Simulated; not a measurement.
# Polymorphs of VAs2

Computed with an electronic-structure code, DFT PBE, scalar-relativistic, plane waves, PAW. Settings: cutoff 420 eV, Γ-centred meshes no coarser than 0.19 Å⁻¹ for metals and 0.3 Å⁻¹ for insulators (2π included), Gaussian smearing.

Temperature and zero-point effects are left out. The comparison covers the computed candidates alone. The k mesh leaves about 4 meV/atom of noise in metals. Magnetic atoms first started from parallel or listed moments, and other orders weren't tried. A dash marks a run without spin. The functional can misorder magnetic and non-magnetic phases.

```json
{"#": "1", "started from": "database cell", "space group": "C2/m (No. 12)", "atoms": "6", "V (Å³/atom)": "16.2", "ΔE (meV/atom)": "0", "gap on mesh (eV)": "0.00", "net m per atom / largest site m (μB)": "-"}
{"#": "2", "started from": "cubic Laves (C15) type", "space group": "Fd-3m (No. 227)", "atoms": "6", "V (Å³/atom)": "19.2", "ΔE (meV/atom)": "1084", "gap on mesh (eV)": "0.00", "net m per atom / largest site m (μB)": "1.02 / 2.93"}
```

The lowest structure: Space group C2/m (No. 12), monoclinic, a = 9.110 Å, b = 3.284 Å, c = 7.508 Å, β = 119.9°. V has 8 As at 2.54–2.67 Å, 1 V at 2.87 Å and 2 V at 3.28 Å; As on Wyckoff site i (2 atoms of the primitive cell) has 5 V at 2.61–2.67 Å and 3 As at 2.89–2.94 Å (next As at 3.28 Å); around As on Wyckoff site i (2 atoms of the primitive cell) lie 1 As at 2.47 Å, 3 V at 2.54–2.59 Å and 2 As at 2.72 Å. Its energy against the elements is -0.40 eV/atom. The zero of energy is the lowest elemental structures computed at the same level; no fitted shifts are applied.

```cif
data_structure
_symmetry_space_group_name_H-M 'C2/m'
_symmetry_Int_Tables_number 12
_cell_length_a 9.1102
_cell_length_b 3.2841
_cell_length_c 7.5076
_cell_angle_alpha 90.000
_cell_angle_beta 119.875
_cell_angle_gamma 90.000
_cell_volume 194.77
loop_
_atom_site_label
_atom_site_type_symbol
_atom_site_symmetry_multiplicity
_atom_site_Wyckoff_symbol
_atom_site_fract_x
_atom_site_fract_y
_atom_site_fract_z
_atom_site_occupancy
V1 V 4 i 0.34579 0.50000 0.80597 1
As1 As 4 i 0.09583 0.50000 0.89395 1
As2 As 4 i 0.14757 0.00000 0.53429 1
```

The second: Space group Fd-3m (No. 227), cubic, a = 7.724 Å. V has 12 As at 3.20 Å and 4 V at 3.34 Å; As has 6 As at 2.73 Å and 6 V at 3.20 Å.

Cost: 6 of the runs behind this took 3.1 s to 2.1 min of wall time each (median 12 s), on 1 to 4 threads of various Intel Xeon processors (where recorded). Launch command of the longest: `dft run input.yaml --threads 4 --pin off --max-ram 10240MiB --backend cpu --events-out ev --progress --plain --runs-dir out`. Some hosts were shared, and the program was a development build.
